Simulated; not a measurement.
HfPRu:

```
Hf Ru P
1.0
     6.39821    0.00000    0.00000
    -3.19910    5.54101    0.00000
     0.00000    0.00000    3.76749
Hf Ru P
3 3 3
Cartesian
  3.7334 0.0000 1.8837
  1.3324 2.3078 1.8837
  -1.8667 3.2333 1.8837
  -0.7883 1.3653 0.0000
  2.4108 4.1757 0.0000
  1.5765 0.0000 0.0000
  0.0000 0.0000 1.8837
  0.0000 3.6940 0.0000
  3.1991 1.8470 0.0000
```

The cell comes from a database or a generator and needn't be the stable form of this composition.

Program: an electronic-structure code. Alike in all runs: task band structure; potentials or basis built-in PAW; no spin polarisation; cell as given; k mesh 5 × 5 × 7; smearing fermi-dirac 0.05 eV.

Question: Order these runs on this cell by their pressure, lowest first.
A. level r2SCAN; cutoff (eV) 500
B. level LDA; cutoff (eV) 420
C. level PBEsol; cutoff (eV) 420

Answer: B (-7.7 GPa), C (-3.1 GPa), A (0.7 GPa).

Caveats: the PAW data sets come from PBE, with cores solved anew for the run's functional, which leaves a small shift of forces and pressure.

Not every run made on this cell is shown here.

Run times: 3 timed runs behind this (inputs of 9 atoms) took 52 to 80 s of wall time each, on 4 threads of various Arm Neoverse and Intel Xeon processors. The hosts were shared with other jobs. The program was a development build.
